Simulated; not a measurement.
CdTe (P6_3mc) from a database of computed structures, relaxed with r2SCAN in a plane-wave code. The symmetry is P6_3mc (No. 186, hexagonal); a = 4.634 Å, c = 7.596 Å in the conventional setting, 35.32 Å³ an atom. Cd has 4 Te at 2.84 Å; Te has 4 Cd at 2.84 Å.

The axes x, y and z are those of this cell:
```
CELL_PARAMETERS angstrom
4.63409 0.00000 0.00000
-2.31704 4.01324 0.00000
0.00000 0.00000 7.59630
ATOMIC_POSITIONS crystal
Cd 0.33333 0.66667 0.00027
Cd 0.66667 0.33333 0.50027
Te 0.33333 0.66667 0.37473
Te 0.66667 0.33333 0.87473
```

Unstrained: With PBE the gap is 0.696 eV and direct, at Γ. The r2SCAN gap is direct at Γ: 1.208 eV. With HSE06 the gap is 1.548 eV and direct, at Γ. Meshes: PBE 6×6×4, r2SCAN 6×6×4, HSE06 6×6×2. Strains are changes of length per length. After each strain the atoms were relaxed again with r2SCAN within the symmetry that the strain leaves, so tilts or polar shifts that break it weren't tested; points keep the names that they have in the unstrained zone. The values are computed, spin-unpolarised, and not measurements.

(1) Apply epitaxial +3.89 % in the xy plane, free normal strain -2.95 %. How far does the gap move, against the unstrained cell?

(2) Apply isotropic +2.92 % on every length. How far does the gap move, against the unstrained cell?

(3) Estimate what biaxial +1.23 % in x and y, z held does to the gap.

(4) Apply uniaxial +2.07 % along x, other directions held. How far does the gap move, against the unstrained cell?

(5) Order the strained cells by their HSE06 gap, smallest first.
A. isotropic +2.92 % on every length
B. biaxial +1.23 % in x and y, z held
C. epitaxial +3.89 % in the xy plane
D. uniaxial +2.07 % along x, other directions held

## Answers

(1) PBE: the gap goes from 0.696 to 0.482 eV (-0.214 eV); least and direct gap lie within 0.04 eV, so its kind isn't settled; with r2SCAN the top three valence levels at Γ, grouped 2+1 from the top over 65 meV, become 1+2 over 176 meV. r2SCAN: the gap goes from 1.208 to 0.969 eV (-0.239 eV). HSE06: the gap goes from 1.548 to 1.297 eV (-0.251 eV). The r2SCAN energy rises by 22.9 meV an atom.

(2) PBE: the gap goes from 0.696 to 0.439 eV (-0.257 eV); with r2SCAN the top three valence levels at Γ, grouped 2+1 from the top over 65 meV, become 2+1 over 51 meV. r2SCAN: the gap goes from 1.208 to 0.926 eV (-0.282 eV). HSE06: the gap goes from 1.548 to 1.249 eV (-0.299 eV). The r2SCAN energy rises by 31.1 meV an atom.

(3) PBE: the gap goes from 0.696 to 0.642 eV (-0.054 eV); with r2SCAN the top three valence levels at Γ, grouped 2+1 from the top over 65 meV, become 2+1 over 6 meV. r2SCAN: the gap goes from 1.208 to 1.151 eV (-0.057 eV). HSE06: the gap goes from 1.548 to 1.485 eV (-0.063 eV). The r2SCAN energy rises by 3.2 meV an atom.

(4) PBE: the gap goes from 0.696 to 0.616 eV (-0.080 eV); with r2SCAN the top three valence levels at Γ, grouped 2+1 from the top over 65 meV, become 1+1+1 over 70 meV. r2SCAN: the gap goes from 1.208 to 1.123 eV (-0.085 eV). HSE06: the gap goes from 1.548 to 1.458 eV (-0.090 eV). The r2SCAN energy rises by 2.9 meV an atom.

(5) A (1.25 eV), C (1.30 eV), D (1.46 eV), B (1.49 eV).

Spin-orbit coupling is left out, which matters wherever the heavy atoms make up the band edges.

The meshes of the hybrids are coarse, so their gaps aren't converged to the digits shown.

The splittings at Γ are without spin-orbit coupling, which regroups them where it is of like size or larger.

Wall times with 4 atoms in the input: PBE single point (5 runs), 4.5 to 7.8 s each; r2SCAN single point (5 runs), 8 to 14 s each; HSE06 single point (5 runs), 1.7 to 2.5 min each. They ran on 4 threads of Arm Neoverse V1. Launch command: `dft run input.yaml --threads 4 --pin off --max-ram 4608MiB --backend cpu --events-out ev --progress --plain --runs-dir out`. The times give a sense of scale, and aren't a controlled comparison. The hosts were shared, and the program was a development build.
